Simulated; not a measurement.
# SrCd: what relativity and spin–orbit coupling change

```
Sr Cd
1.0
     4.00300    0.00000    0.00000
     0.00000    4.00300    0.00000
     0.00000    0.00000    4.00300
Sr Cd
1 1
Direct
  0.50000 0.50000 0.50000
  0.00000 0.00000 0.00000
```

Atoms are numbered in the order listed.

The cell is COD entry 2310286, as deposited and not checked against the literature; nothing was relaxed.

One fixed cell is solved with PBE by full-potential LAPW under different relativistic treatments. Pressure is positive in compression.

Settings: a Γ-centred 10×10×10 k mesh, Fermi–Dirac smearing of 0.08 eV, basis error target 0.5 meV/atom, no spin polarisation.

| setting | P (GPa) |
| --- | --- |
| scalar-relativistic | 1.42 |
| non-relativistic | ? |
| with spin–orbit coupling | 1.38 |
| scalar-relativistic, point nuclei | 1.42 |

(1) Fill in "P (GPa)" for the row "non-relativistic".

Results:

(1) 2.60.

Timing: 4 timed runs behind this (inputs of 2 atoms) took 12 s to 1.8 min of wall time each, on one thread (processor not recorded). The program was a development build.
